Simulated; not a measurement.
**Pressure against volume: GdTe**

```xyz
2
Lattice="0.0000 3.1129 3.1129 3.1129 0.0000 3.1129 3.1129 3.1129 0.0000" Properties=species:S:1:pos:R:3 pbc="T T T"
Gd    0.0000    0.0000    0.0000
Te    3.1129    3.1129    3.1129
```

The cell is the one relaxed in the Materials Project (mp-574283), not relaxed further here; entries there can be hypothetical.

Where the f shell is localised, expect the real compound to differ from this run without U.

The magnetic state is the one reached from the start moments; no search over orders was made, so it needn't be the ground state.

Spin–orbit coupling is left out, though it moves levels of the heavy atoms by tenths of an eV or more.

All numbers are computed: DFT, PBE, all-electron LAPW, scalar-relativistic; DFT, PBE, PAW with the program's default frozen-core files, scalar-relativistic.

For LAPW: a Γ-centred 9×9×9 k mesh, Fermi–Dirac smearing of 0.05 eV, basis error target 1 meV/atom, spin-polarised from start moments Gd1 7 μB. PAW takes a cutoff of 420 eV at this cell. The runs share mesh, smearing and spin set-up. Plane-wave (PAW) pressures include the program's estimate of the Pulay term.

The cell above is scaled evenly, with fractional coordinates and shape held.

(1) Estimate the equilibrium volume and bulk modulus that LAPW (all electrons) gives for this fixed shape.

Answers

(1) V0 = 30.71 Å³/atom, B0 = 52 GPa, B0′ = 4.6, from a third-order Birch–Murnaghan fit to these pressures:
| V/V(cell) | V (Å³/atom) | P, LAPW (GPa) | P, PAW (GPa) | moment, LAPW (μB) | free energy over the lowest listed, PAW (meV/atom) |
| --- | --- | --- | --- | --- | --- |
| 0.9405 | 28.370 | 4.95 | 4.93 | 6.82 | 33.2 |
| 0.9800 | 29.562 | 2.16 | 2.14 | 6.82 | 7.3 |
| 1.0000 | 30.165 | 0.97 | 0.94 | 6.82 | 1.5 |
| 1.0200 | 30.769 | -0.10 | -0.13 | 6.81 | 0.0 |
| 1.0600 | 31.975 | -1.91 | -1.94 | 6.81 | 8.0 |

Timing: 10 timed runs behind this (inputs of 2 atoms) took 16 to 75 s of wall time each (median 45 s), on one thread (processor not recorded). Launch command: `dft run input.yaml --threads 1 --pin off --max-ram 3072MiB --backend cpu --events-out ev --progress --plain --runs-dir out`. The program was a development build.
